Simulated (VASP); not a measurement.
# Plane-wave cutoff (eV) for one kind of calculation, energy against forces

VASP 6.6.1, self-consistent run with PBE. Wanted: energy within 2 meV/atom; forces within 0.01 eV/Å.

For each material the setting was tightened step by step while the others stayed fixed. A value counts as enough if it and every tighter one keep the quantity within half of the tolerance of the tightest run.

| Material | Energy: plane-wave cutoff (eV) | Forces: plane-wave cutoff (eV) |
|---|---|---|
| KCl (P4mm) | 300 | 260 |
| SnO₂ (Cm) | 700 | 460 |
| NaH (P1) | > 340 | 260 |
| BN (R3m) | 700 | 400 |
| AlN (P3m1) | 700 | 460 |
| MgS (P1) | 300 | 300 |
| Cd (P1) | 360 | 360 |
| PbS (P1) | > 340 | 260 |
| KCl (P1) | 300 | > 340 |

A ≤ means that even the loosest run tried was enough; a > means that the value before the tightest run was still off, so the need isn't settled.

In 6 of the 9 materials the energy asks for a tighter value than the forces, in 1 it is the other way round, and in 2 both need the same.

Space groups are those of the cells as run; some cells were distorted on purpose.

Timing: 9 timed runs behind this (PBE relaxation; inputs of 2 to 48 atoms) took 3 to 52 min of wall time each (median 17 min), on 1 to 8 MPI ranks of various AMD EPYC and Intel Xeon processors. Launch command of the longest: `mpirun -np 8 vasp_std > vasp.out`. The hosts were shared with other jobs.
